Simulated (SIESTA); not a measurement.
The system is FeSb2.

```xyz
6
Lattice="5.8230 0.0000 0.0000 0.0000 6.5230 0.0000 0.0000 0.0000 3.1940" Properties=species:S:1:pos:R:3 pbc="T T T"
Sb    1.8156    0.9374    1.5970
Sb    4.0074    5.5856    1.5970
Sb    4.7271    2.3241    0.0000
Sb    1.0959    4.1989    0.0000
Fe    2.9115    3.2615    1.5970
Fe    0.0000    0.0000    0.0000
```

Base run:

| Item | Value |
| --- | --- |
| Program | SIESTA 5.4.2 |
| Functional | PBEsol |
| Potentials or basis | PseudoDojo 0.4 standard (PBEsol files) |
| Basis | DZP (energy shift 0.003 Ry; two zetas on semicore shells) |
| Grid cutoff | 800 Ry |
| Energy shift | 0.003 Ry |
| k mesh | 5 × 4 × 8 |
| Occupations | fermi-dirac, width 0.05 eV |
| Spin | collinear spin, ferromagnetic start |
| Starting moments | [0.0, 0.0, 0.0, 0.0, 3.0, 3.0] μB |

Its results: band gap on the k mesh none (metal or under the smearing width); pressure -0.6 GPa; net moment 1.74 μB per cell; site moments Sb -0.14; Fe +1.14 μB; largest force 0.377 eV/Å.

Q: The run is repeated on the same cell with these changes: functional from PBEsol to LDA; potentials or basis from PseudoDojo 0.4 standard (PBEsol files) to PseudoDojo 0.4 standard (LDA files). What comes out?

A: Band gap on the k mesh none (metal or under the smearing width); pressure -4.1 GPa; net moment 1.23 μB per cell; site moments Sb -0.09; Fe +0.80 μB; largest force 0.438 eV/Å.

Caveats: short orbitals over semicore shells can move pressures by several GPa; the basis of atomic orbitals isn't converged, which shifts pressures, moduli and gaps; only a ferromagnetic start was run, and an antiferromagnetic order may lie lower in energy.

Not every run made on this cell is shown here.

Wall time of the runs with 6 atoms in the input: PBEsol single point, 8.7 min on one thread of Arm Neoverse V1; LDA band structure, 9.5 min on one thread of Arm Neoverse V2. Launch command: `siesta FeSb2.fdf > FeSb2.out 2>&1`. This isn't a like-for-like benchmark. The hosts were shared, so the times are rough.
